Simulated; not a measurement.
A plane-wave DFT run (scalar-relativistic PAW potentials unless the input names others): input and command.

```yaml
crystal:
  lattice:
    - [2.2816118322, -3.7433137738, 0.0]
    - [2.2816118322, 3.7433137738, 0.0]
    - [0.0, 0.0, 13.5738355362]
  atoms:
    - { symbol: Hg, position: [0.3487311405, 0.6512688595, 0.9962610486] }
    - { symbol: Hg, position: [0.6512688595, 0.3487311405, 0.4962610486] }
    - { symbol: I, position: [0.0892770699, 0.9107229301, 0.859799279] }
    - { symbol: I, position: [0.9107229301, 0.0892770699, 0.359799279] }
    - { symbol: I, position: [0.6087026702, 0.3912973298, 0.1321396724] }
    - { symbol: I, position: [0.3912973298, 0.6087026702, 0.6321396724] }
basis:
  ecutwfc: "40 Ry/bohr"
kpoints:
  mp_grid: { grid: [8, 8, 2] }
hamiltonian:
  xc: pbe
  dispersion: d3bj
scf:
  occupations: { method: gaussian, width: 0.02 }
  max_iter: 75
output:
  forces: true
  eigenvalues: true
  stress: true
```

```bash
dft run input.yaml --threads 1 --pin off --max-ram 2560MiB --backend cpu --events-out ev --progress --plain --runs-dir out
```

Problem. Will this input run?

Solution. The program refuses it, because of a cutoff in the wrong unit (basis.ecutwfc: 420 → "40 Ry/bohr"). With the sound run's settings it is accepted.

Abridged log:
```
Error: YAML parse error: error: line 14 column 12: unknown unit factor `Ry/bohr`
  --> <input>:14:12
   |
12 |     - { symbol: I, position: [0.3912973298, 0.6087026702, 0.6321396724] }
13 | basis:
14 |   ecutwfc: "40 Ry/bohr"
   |            ^ unknown unit factor `Ry/bohr`
15 | kpoints:
16 |   mp_grid: { grid: [8, 8, 2] }
   |
```